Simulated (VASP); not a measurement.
# NbN (Fm-3m) in VASP: further runs, part 2 of 2

VASP 6.6.1.

## 4. Relaxation of the atoms, PBE+D3(BJ) (a relaxed cell with its volume scaled by 0.98)

File INCAR:

```
PREC = Accurate
ENCUT = 600
EDIFF = 1E-7
ISMEAR = 1
SIGMA = 0.1
LREAL = False
LASPH = True
NELM = 80
ALGO = Normal
ISIF = 2
LWAVE = False
LCHARG = False
GGA = PE
IVDW = 12
IBRION = 2
NSW = 40
EDIFFG = -0.01
```

File KPOINTS:

```
Automatic mesh
0
Gamma
  14 14 14
```

File POSCAR:

```
NbN                                     
1.0
    0.0000000000      2.1760454782      2.1760454782
    2.1760454782      0.0000000000      2.1760454782
    2.1760454782      2.1760454782      0.0000000000
  Nb              N             
     1     1
Direct
     0.5000000000000000    0.5000000000000000    0.5000000000000000
     0.0000000000000000    0.0000000000000000    0.0000000000000000
```

Potentials or basis: VASP PAW PBE potentials, release 64 (Nb_sv, N).

Run with:

```bash
$ cat potpaw_PBE.64/Nb_sv/POTCAR potpaw_PBE.64/N/POTCAR > POTCAR
$ mpirun -np 1 vasp_std > vasp.out
```

OUTCAR:

```text
PREC = Accurate
   ENCUT = 600
   EDIFF = 1E-7
   ISMEAR = 1
   LREAL = False
   LASPH = True
   NELM = 80
   ISIF = 2
   GGA = PE
   IVDW = 12
   IBRION = 2
   NSW = 40
   EDIFFG = -0.01
 IVDW          = 12

 ion  position               nearest neighbor table
   1  0.500  0.500  0.500-   2 2.18   2 2.18   2 2.18   2 2.18   2 2.18   2 2.18
   2  0.000  0.000  0.000-   1 2.18   1 2.18   1 2.18   1 2.18   1 2.18   1 2.18

  LATTYP: Found a face centered cubic cell.
 ALAT       =     4.3520909564

  Lattice vectors:

 A1 = (   0.0000000000,   2.1760454782,   2.1760454782)
 A2 = (   2.1760454782,   0.0000000000,   2.1760454782)
 A3 = (   2.1760454782,   2.1760454782,   0.0000000000)

Analysis of symmetry for initial positions (statically):
=====================================================================
 Subroutine PRICEL returns:
 Original cell was already a primitive cell.

 Routine SETGRP: Setting up the symmetry group for a
 face centered cubic supercell.

 Subroutine GETGRP returns: Found 48 space group operations
 (whereof 48 operations were pure point group operations)
 out of a pool of 48 trial point group operations.

[... 181 lines left out ...]
      8      11.0374      2.00000
      9      12.3770      2.00000
     10      12.3770      2.00000
     11      12.3770      2.00000
     12      14.3220      2.04687
     13      14.3220      2.04687
[... 354 lines left out ...]
  band No.  band energies     occupation
      1     -41.8448      2.00000
      2     -18.1435      2.00000
      3     -17.6912      2.00000
      4     -17.6719      2.00000
      5      -2.1373      2.00000
      6       7.0401      2.00000
      7       8.8489      2.00000
      8       9.2400      2.00000
      9      12.0302      2.00000
     10      15.0188     -0.00000
     11      15.2767     -0.00000
     12      16.6514      0.00000
     13      18.2432      0.00000

 [... further k-points ...]

------------------------ aborting loop because EDIFF is reached ----------------------------------------

 Edisp (eV)   -1.04888

 E8    (eV) :    -0.4562

  FORCE on cell =-STRESS in cart. coord.  units (eV):
  Direction    XX          YY          ZZ          XY          YZ          ZX
  --------------------------------------------------------------------------------------
  -------------------------------------------------------------------------------------
  Total       0.88940     0.88940     0.88940     0.00000    -0.00000     0.00000
  in kB      69.14716    69.14716    69.14716     0.00000    -0.00000     0.00000
  external pressure =       69.15 kB  Pullay stress =        0.00 kB

 VOLUME and BASIS-vectors are now :
 -----------------------------------------------------------------------------
  energy-cutoff  :      600.00
  volume of cell :       20.61
      direct lattice vectors                 reciprocal lattice vectors
     0.000000000  2.176045478  2.176045478    -0.229774609  0.229774609  0.229774609
     2.176045478  0.000000000  2.176045478     0.229774609 -0.229774609  0.229774609
     2.176045478  2.176045478  0.000000000     0.229774609  0.229774609 -0.229774609

 POSITION                                       TOTAL-FORCE (eV/Angst)
 -----------------------------------------------------------------------------------
      2.17605      2.17605      2.17605         0.000000     -0.000000     -0.000000
      0.00000      0.00000      0.00000        -0.000000      0.000000      0.000000
 -----------------------------------------------------------------------------------
    total drift:                                0.000000      0.000000      0.000000

  FREE ENERGIE OF THE ION-ELECTRON SYSTEM (eV)
  ---------------------------------------------------
  free  energy   TOTEN  =       -21.5378949339 eV

  energy  without entropy=      -21.5371801534  energy(sigma->0) =      -21.53765667

 reached required accuracy - stopping structural energy minimisation
```

OSZICAR:

```text
N       E                     dE             d eps       ncg     rms          rms(c)
DAV:   1     0.179090923768E+03    0.17909E+03   -0.11411E+04  2704   0.165E+03
DAV:   2    -0.102758557149E+02   -0.18937E+03   -0.18245E+03  3072   0.537E+02
DAV:   3    -0.234698668227E+02   -0.13194E+02   -0.12870E+02  4908   0.113E+02
DAV:   4    -0.239179203321E+02   -0.44805E+00   -0.44690E+00  3316   0.175E+01
DAV:   5    -0.239409420503E+02   -0.23022E-01   -0.23008E-01  4637   0.339E+00    0.132E+01
DAV:   6    -0.206198744775E+02    0.33211E+01   -0.15294E+01  4445   0.398E+01    0.454E+00
DAV:   7    -0.205016852401E+02    0.11819E+00   -0.72766E-01  3792   0.101E+01    0.281E+00
DAV:   8    -0.204933551654E+02    0.83301E-02   -0.17499E-01  3641   0.460E+00    0.887E-01
DAV:   9    -0.204890014820E+02    0.43537E-02   -0.39914E-02  3871   0.211E+00    0.459E-01
DAV:  10    -0.204891294179E+02   -0.12794E-03   -0.23335E-03  3715   0.656E-01    0.168E-01
DAV:  11    -0.204890186893E+02    0.11073E-03   -0.72425E-04  3490   0.277E-01    0.349E-02
DAV:  12    -0.204890184700E+02    0.21930E-06   -0.37293E-05  3879   0.838E-02    0.838E-03
DAV:  13    -0.204890185761E+02   -0.10615E-06   -0.15852E-06  4214   0.157E-02    0.710E-03
DAV:  14    -0.204890191226E+02   -0.54648E-06   -0.52868E-07  3359   0.114E-02    0.310E-03
DAV:  15    -0.204890190853E+02    0.37327E-07   -0.60421E-08  1782   0.375E-03
   1 F= -.21537895E+02 E0= -.21537657E+02  d E =-.215379E+02
```

It took 42 s on 1 thread of Intel Xeon Platinum 8259CL at 2.50GHz (Skylake/Cascade Lake), shared host; peak memory 0.19 GiB.

Results:

```
Free energy                : -21.5379 eV
Pressure after relaxing    : 6.9 GPa
Dispersion energy per atom : -0.524 eV
```

Final structure:
```
CELL_PARAMETERS angstrom
0.00000 2.17605 2.17605
2.17605 0.00000 2.17605
2.17605 2.17605 0.00000
ATOMIC_POSITIONS crystal
Nb 0.50000 0.50000 0.50000
N 0.00000 0.00000 0.00000
```

Caveat: the relaxation stopped at its first step, so nothing moved.

## 5. Relaxation of the atoms, PBE+D3(BJ)

INCAR is that of step 4.

KPOINTS is that of step 4.

File POSCAR:

```
NbN                                     
1.0
    0.0000000000      2.1907489342      2.1907489342
    2.1907489342      0.0000000000      2.1907489342
    2.1907489342      2.1907489342      0.0000000000
  Nb              N             
     1     1
Direct
     0.5000000000000000    0.5000000000000000    0.5000000000000000
     0.0000000000000000    0.0000000000000000    0.0000000000000000
```

Potentials or basis: VASP PAW PBE potentials, release 64 (Nb_sv, N).

Run with:

```bash
$ cat potpaw_PBE.64/Nb_sv/POTCAR potpaw_PBE.64/N/POTCAR > POTCAR
$ mpirun -np 1 vasp_std > vasp.out
```

OUTCAR:

```text
PREC = Accurate
   ENCUT = 600
   EDIFF = 1E-7
   ISMEAR = 1
   LREAL = False
   LASPH = True
   NELM = 80
   ISIF = 2
   GGA = PE
   IVDW = 12
   IBRION = 2
   NSW = 40
   EDIFFG = -0.01
 IVDW          = 12

 ion  position               nearest neighbor table
   1  0.500  0.500  0.500-   2 2.19   2 2.19   2 2.19   2 2.19   2 2.19   2 2.19
   2  0.000  0.000  0.000-   1 2.19   1 2.19   1 2.19   1 2.19   1 2.19   1 2.19

  LATTYP: Found a face centered cubic cell.
 ALAT       =     4.3814978684

  Lattice vectors:

[... 575 lines left out ...]

 Edisp (eV)   -1.02703

 E8    (eV) :    -0.4466

  FORCE on cell =-STRESS in cart. coord.  units (eV):
  Direction    XX          YY          ZZ          XY          YZ          ZX
  --------------------------------------------------------------------------------------
  -------------------------------------------------------------------------------------
  Total       0.00130     0.00130     0.00130    -0.00000    -0.00000     0.00000
  in kB       0.09898     0.09898     0.09898    -0.00000    -0.00000     0.00000
  external pressure =        0.10 kB  Pullay stress =        0.00 kB

 VOLUME and BASIS-vectors are now :
 -----------------------------------------------------------------------------
  energy-cutoff  :      600.00
  volume of cell :       21.03
      direct lattice vectors                 reciprocal lattice vectors
     0.000000000  2.190748934  2.190748934    -0.228232452  0.228232452  0.228232452
     2.190748934  0.000000000  2.190748934     0.228232452 -0.228232452  0.228232452
     2.190748934  2.190748934  0.000000000     0.228232452  0.228232452 -0.228232452

 POSITION                                       TOTAL-FORCE (eV/Angst)
 -----------------------------------------------------------------------------------
      2.19075      2.19075      2.19075         0.000000      0.000000      0.000000
      0.00000      0.00000      0.00000        -0.000000     -0.000000     -0.000000
 -----------------------------------------------------------------------------------
    total drift:                                0.000000      0.000000      0.000000

  FREE ENERGIE OF THE ION-ELECTRON SYSTEM (eV)
  ---------------------------------------------------
  free  energy   TOTEN  =       -21.5476190348 eV

  energy  without entropy=      -21.5469166242  energy(sigma->0) =      -21.54738490

 reached required accuracy - stopping structural energy minimisation
```

OSZICAR:

```text
N       E                     dE             d eps       ncg     rms          rms(c)
DAV:   1     0.179392155868E+03    0.17939E+03   -0.11422E+04  2704   0.164E+03
DAV:   2    -0.997872165836E+01   -0.18937E+03   -0.18210E+03  3042   0.531E+02
DAV:   3    -0.233677105359E+02   -0.13389E+02   -0.13067E+02  4785   0.114E+02
DAV:   4    -0.239564004046E+02   -0.58869E+00   -0.58023E+00  3452   0.190E+01
DAV:   5    -0.239777701066E+02   -0.21370E-01   -0.20885E-01  4569   0.329E+00    0.129E+01
DAV:   6    -0.206692293341E+02    0.33085E+01   -0.15624E+01  4447   0.396E+01    0.451E+00
DAV:   7    -0.205349138169E+02    0.13432E+00   -0.78458E-01  3859   0.103E+01    0.273E+00
DAV:   8    -0.205247556862E+02    0.10158E-01   -0.18149E-01  3660   0.474E+00    0.870E-01
DAV:   9    -0.205205609025E+02    0.41948E-02   -0.38788E-02  3768   0.214E+00    0.458E-01
DAV:  10    -0.205207020997E+02   -0.14120E-03   -0.21627E-03  3736   0.628E-01    0.168E-01
DAV:  11    -0.205205896001E+02    0.11250E-03   -0.74941E-04  3541   0.287E-01    0.379E-02
DAV:  12    -0.205205890971E+02    0.50301E-06   -0.42262E-05  3957   0.842E-02    0.990E-03
DAV:  13    -0.205205894954E+02   -0.39829E-06   -0.26642E-06  4365   0.227E-02    0.870E-03
DAV:  14    -0.205205899258E+02   -0.43042E-06   -0.41951E-07  3209   0.940E-03    0.200E-03
DAV:  15    -0.205205899114E+02    0.14388E-07   -0.44285E-08  1722   0.356E-03
   1 F= -.21547619E+02 E0= -.21547385E+02  d E =-.215476E+02
```

It took 42 s on 1 thread of Intel Xeon Platinum 8259CL at 2.50GHz (Skylake/Cascade Lake), shared host; peak memory 0.19 GiB.

Results:

- Free energy: -21.5476 eV
- Pressure after relaxing: 0.0 GPa
- Dispersion energy per atom: -0.514 eV

Final structure:
```xyz
2
Lattice="0.0000 2.1907 2.1907 2.1907 0.0000 2.1907 2.1907 2.1907 0.0000" Properties=species:S:1:pos:R:3 pbc="T T T"
Nb    2.1907    2.1907    2.1907
N     0.0000    0.0000    0.0000
```

Caveat: the relaxation stopped at its first step, so nothing moved.

## 6. The runs side by side

```tsv
cell	pressure (GPa)
atoms relaxed from: a relaxed cell with its volume scaled by 0.94	23.2
atoms relaxed from: a relaxed cell with its volume scaled by 0.96	14.6
atoms relaxed from: a relaxed cell with its volume scaled by 0.98	6.9
atoms relaxed	0.0
```

Alike in all rows: task relaxation of the atoms; level PBE+D3(BJ); potentials or basis VASP PAW PBE potentials, release 64 (Nb_sv, N); no spin polarisation; k mesh 14 × 14 × 14; cutoff (eV) 600; smearing methfessel-paxton 0.1 eV.

Caveats: the relaxation stopped at its first step, so nothing moved.

Absolute energies hang on the potentials; compare differences alone.
